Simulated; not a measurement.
# Density of states of SnIr

```cif
data_structure
_symmetry_space_group_name_H-M 'P 1'
_symmetry_Int_Tables_number 1
_cell_length_a 3.9800
_cell_length_b 3.9800
_cell_length_c 5.6300
_cell_angle_alpha 90.000
_cell_angle_beta 90.000
_cell_angle_gamma 120.000
_cell_volume 77.23
loop_
_atom_site_label
_atom_site_type_symbol
_atom_site_fract_x
_atom_site_fract_y
_atom_site_fract_z
_atom_site_occupancy
Sn1 Sn 0.33333 0.66667 0.25000 1
Sn2 Sn 0.66667 0.33333 0.75000 1
Ir1 Ir 0.00000 0.00000 0.00000 1
Ir2 Ir 0.00000 0.00000 0.50000 1
```

The runs use the primitive cell with vectors (3.980, 0.000, 0.000), (-1.990, 3.447, 0.000), (0.000, 0.000, 5.630) Å, to which the k mesh refers.

The geometry is COD entry 1538816, unchecked; take it as a test cell. It differs from other determinations.

Spin–orbit coupling is left out, though it moves levels of the heavy atoms by tenths of an eV or more.

These are results of an electronic-structure code, DFT, PBE, all-electron LAPW, scalar-relativistic, not measurements.

Settings: a Γ-centred 11×11×7 k mesh, Fermi–Dirac smearing of 0.08 eV, basis error target 0.5 meV/atom, no spin polarisation.

States per eV and cell, averaged over 0.6 eV, from -11.2 to 6.6 eV, with energies (bin centres) from the Fermi level; empty bins are left out. The partial columns, the largest 3 alone, are projections on Löwdin-orthogonalised atomic shells (those that the program's projection atoms carry: the occupied ones and, for some elements, an empty d or f shell; other empty shells have no column), summed over atoms of an element. Weights on diffuse s and p shells depend on that basis and aren't pure angular character.

```csv
E (eV),total,Ir 5d,Sn 5p,Sn 5s
-11.0,0.08,0.00,0.00,0.04
-10.4,0.34,0.00,0.04,0.16
-9.8,0.54,0.01,0.10,0.25
-9.2,0.70,0.03,0.13,0.34
-8.6,1.11,0.11,0.19,0.58
-8.0,1.76,0.32,0.17,1.07
-7.4,2.02,0.49,0.10,1.36
-6.8,0.11,0.02,0.01,0.08
-6.2,0.20,0.07,0.07,0.02
-5.6,0.96,0.31,0.38,0.09
-5.0,2.13,0.76,0.95,0.14
-4.4,3.54,2.02,1.21,0.11
-3.8,4.65,3.30,1.09,0.05
-3.2,3.62,2.68,0.78,0.04
-2.6,4.78,3.46,1.02,0.11
-2.0,5.15,4.00,0.80,0.10
-1.4,6.03,5.19,0.47,0.06
-0.8,4.06,3.48,0.34,0.07
-0.2,1.81,1.16,0.42,0.12
0.4,1.51,0.73,0.56,0.10
1.0,1.49,0.65,0.61,0.12
1.6,1.63,0.67,0.65,0.18
2.2,1.48,0.58,0.63,0.15
2.8,1.18,0.33,0.57,0.15
3.4,1.75,0.51,0.71,0.31
4.0,2.08,0.48,0.91,0.23
4.6,1.79,0.32,0.85,0.15
5.2,1.91,0.27,0.96,0.10
5.8,1.59,0.19,0.81,0.05
6.4,2.31,0.21,0.89,0.04
```

(1) Which of the resolved shells contributes most within 0.3 eV of the Fermi level?

(2) Where is the centre of the filled Ir 5d states between -14 eV and the top of the filled states?

Results:

(1) Ir 5d, with 57 % of all states there; Sn 5p follows with 29 %.

(2) -2.62 eV from the Fermi level.

The run behind this (4 atoms in its input) took 2.5 min of wall time on one thread (processor not recorded). The program was a development build.
